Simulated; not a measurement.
A run of the program:

File input.yaml:

```yaml
crystal:
  lattice:
    - [4.002394052, 0.0, 0.0]
    - [-2.001197026, 3.466174925, 0.0]
    - [0.0, 0.0, 6.577805]
  atoms:
    - { symbol: As, position: [0.6666666667, 0.3333333333, 0.875317] }
    - { symbol: As, position: [0.3333333333, 0.6666666667, 0.375317] }
    - { symbol: Al, position: [0.6666666667, 0.3333333333, 0.500683] }
    - { symbol: Al, position: [0.3333333333, 0.6666666667, 0.000683] }
hamiltonian:
  xc: pbesol
  pseudopotentials: { kind: paw }
kpoints:
  mp_grid: { grid: [8, 8, 4] }
  band_path:
    path:
      - [[0.0, 0.0, 0.0], [0.5, 0.0, 0.0], [0.3333333333, 0.3333333333, 0.0], [0.0, 0.0, 0.0], [0.0, 0.0, 0.5], [0.5, 0.0, 0.5], [0.3333333333, 0.3333333333, 0.5], [0.0, 0.0, 0.5]]
      - [[0.5, 0.0, 0.5], [0.5, 0.0, 0.0]]
      - [[0.3333333333, 0.3333333333, 0.0], [0.3333333333, 0.3333333333, 0.5]]
    npoints: 14
scf:
  occupations: { method: fermi_dirac, width: 0.05 }
  n_extra_bands: 10
output:
  forces: true
  stress: true
  eigenvalues: true
  fatbands: false
```

Potentials or basis: built-in PAW.

Command:

```console
$ dft run input.yaml --threads 2 --pin off --max-ram 5632MiB --backend cpu --events-out ev --progress --plain --runs-dir out
```

Hardware: 2 threads of Intel(R) Xeon(R) Processor @ 2.50GHz (Skylake/Cascade Lake) (shared host).

Problem. How long does it take, and how much memory?

Solution. Wall time 15 s on 2 threads of Intel(R) Xeon(R) Processor @ 2.50GHz (Skylake/Cascade Lake), with other jobs on the host, peak memory 0.45 GiB. Counts: scf iterations 6, plane waves 1785, k points 30, bands 28.
